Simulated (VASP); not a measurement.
A run of VASP 6.6.1 is set up as follows.

The input INCAR:

```
SYSTEM = Si18CN23
PREC     = Accurate       ! precision mode
ENCUT    = 520            ! plane-wave cutoff, eV
EDIFF    = 1E-6           ! SCF threshold, eV
ISMEAR   = -1             ! smearing method
SIGMA    = 0.01           ! smearing width, eV
LREAL    = Auto         
LASPH    = .True.         ! aspherical terms in the spheres
NELM     = 100            ! most SCF steps
ALGO     = Fast           ! electronic algorithm
ISIF     = 2              ! what is computed and relaxed
LWAVE    = .False.        ! write WAVECAR
LCHARG   = .False.        ! write CHGCAR
GGA      = PE             ! functional
NBANDS   = 122            ! bands
NELECT   = 192.0
```

Contents of KPOINTS:

```
regular mesh
0
Gamma
  3 3 2
  0 0 0
```

File POSCAR:

```
Si18CN23
1.0
    7.6044000000      0.0000000000      0.0000000000
   -3.8022000000      6.5856035805      0.0000000000
    0.0000000000      0.0000000000      8.7189000000
Si N C
18 23 1
Direct
    0.7684770000      0.1745570000      0.0833333333
    0.7684770000      0.1745570000      0.4166666667
    0.7684770000      0.1745570000      0.7500000000
    0.5939200000      0.7684770000      0.2500000000
    0.5939200000      0.7684770000      0.5833333333
    0.5939200000      0.7684770000      0.9166666667
    0.8254430000      0.5939200000      0.0833333333
    0.8254430000      0.5939200000      0.4166666667
    0.8254430000      0.5939200000      0.7500000000
    0.2315230000      0.8254430000      0.2500000000
    0.2315230000      0.8254430000      0.5833333333
    0.2315230000      0.8254430000      0.9166666667
    0.4060800000      0.2315230000      0.0833333333
    0.4060800000      0.2315230000      0.4166666667
    0.4060800000      0.2315230000      0.7500000000
    0.1745570000      0.4060800000      0.2500000000
    0.1745570000      0.4060800000      0.5833333333
    0.1745570000      0.4060800000      0.9166666667
    0.0305000000      0.3302400000      0.0833333333
    0.0305000000      0.3302400000      0.4166666667
    0.0305000000      0.3302400000      0.7500000000
    0.7002600000      0.0305000000      0.2500000000
    0.7002600000      0.0305000000      0.5833333333
    0.7002600000      0.0305000000      0.9166666667
    0.6697600000      0.7002600000      0.0833333333
    0.6697600000      0.7002600000      0.4166666667
    0.6697600000      0.7002600000      0.7500000000
    0.9695000000      0.6697600000      0.2500000000
    0.9695000000      0.6697600000      0.5833333333
    0.9695000000      0.6697600000      0.9166666667
    0.2997400000      0.9695000000      0.0833333333
    0.2997400000      0.9695000000      0.4166666667
    0.2997400000      0.9695000000      0.7500000000
    0.3302400000      0.2997400000      0.2500000000
    0.3302400000      0.2997400000      0.5833333333
    0.3302400000      0.2997400000      0.9166666667
    0.6666666667      0.3333333333      0.4166666667
    0.6666666667      0.3333333333      0.7500000000
    0.3333333333      0.6666666667      0.2500000000
    0.3333333333      0.6666666667      0.5833333333
    0.3333333333      0.6666666667      0.9166666667
    0.6666666667      0.3333333333      0.0833333333
```

Potentials or basis: VASP PAW PBE potentials, release 64 (Si, N, C).

Run with:

```console
$ cat potpaw_PBE.64/Si/POTCAR potpaw_PBE.64/N/POTCAR potpaw_PBE.64/C/POTCAR > POTCAR
$ mpirun -np 1 vasp_std > vasp.out
```

Question: Predict the largest force.

Answer: 1.230 eV/Å.

Question: Estimate the band gap on the k mesh.

Answer: 2.50 eV, direct.

Forces in eV/Å, atoms in the order of the input:
```
Si  -0.765  0.662  0.000
Si  -0.288  0.080 -0.597
Si  -0.288  0.080  0.597
Si   0.146  0.201 -0.469
Si   0.128 -0.015  0.000
Si   0.146  0.201  0.469
Si  -0.191 -0.993  0.000
Si   0.075 -0.289 -0.597
Si   0.075 -0.289  0.597
Si  -0.247  0.026 -0.469
Si  -0.051  0.118  0.000
Si  -0.247  0.026  0.469
Si   0.956  0.331  0.000
Si   0.213  0.209 -0.597
Si   0.213  0.209  0.597
Si   0.101 -0.227 -0.469
Si  -0.076 -0.103  0.000
Si   0.101 -0.227  0.469
N    1.085  0.143  0.000
N   -0.039  0.005  0.310
N   -0.039  0.005 -0.310
N    0.486 -0.859  0.733
N    0.078 -0.127  0.000
N    0.486 -0.859 -0.733
N   -0.666  0.869  0.000
N    0.015 -0.036  0.310
N    0.015 -0.036 -0.310
N    0.501  0.851  0.733
N    0.071  0.131  0.000
N    0.501  0.851 -0.733
N   -0.419 -1.011  0.000
N    0.024  0.031  0.310
N    0.024  0.031 -0.310
N   -0.987  0.008  0.733
N   -0.149 -0.004  0.000
N   -0.987  0.008 -0.733
N    0.000  0.000  0.633
N    0.000  0.000 -0.633
N    0.000  0.000  0.162
N    0.000  0.000  0.000
N    0.000  0.000 -0.162
C    0.000  0.000  0.000
```

Caveat: the cell carries a net charge on a neutralising background, which shifts energy and pressure; the cell is charged against a uniform background, so pressure and absolute levels hang on convention.

Timing: the PBE single point behind this (42 atoms in its input) took 16 min on one MPI rank of Intel Xeon Platinum 8259CL (Skylake/Cascade Lake). The host was shared with other jobs.
